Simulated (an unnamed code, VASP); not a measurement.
Two plane-wave programs on ZnO

```
CELL_PARAMETERS angstrom
3.28027 0.00000 0.00000
-1.64014 2.84080 0.00000
0.00000 0.00000 5.29134
ATOMIC_POSITIONS crystal
Zn 0.66667 0.33333 0.49784
Zn 0.33333 0.66667 0.99784
O 0.66667 0.33333 0.87716
O 0.33333 0.66667 0.37716
```

Alike in both runs: functional PBE; k mesh 6 × 6 × 4; occupations gaussian, width 0.1 eV; no spin polarisation.

The unnamed code relaxed the structure, and its values are those at the end. VASP's run is a single point on that final structure, the one shown.

|  | VASP | unnamed code |
| --- | --- | --- |
| version | VASP 6.6.1 | unnamed code |
| potentials or method | VASP PAW PBE potentials, release 64 (Zn, O) | scalar-relativistic, plane waves, PAW |
| plane-wave cutoff (eV) | 520 | 420 |
| valence electrons in the cell | 36 | 36 |

```csv
,VASP,unnamed code,unnamed code less VASP
gap on the k mesh at the Fermi level (eV),0.73,0.74,+0.016
least direct gap on the mesh (eV),0.73,0.74,+0.016
pressure (GPa),0.9,0.0,-0.90
```

Cost of the runs:

- unnamed code: 28 s of wall time on 1 thread of an Intel Xeon Platinum 8259CL (Skylake/Cascade Lake), started by `dft run input.yaml --threads 1 --pin off --max-ram 2560MiB --backend cpu --events-out ev --progress --plain --runs-dir out`.

Each run was timed once on a shared host, so it is rough. The unnamed code's time covers its whole relaxation, of 8 steps. The unnamed code was a development build.
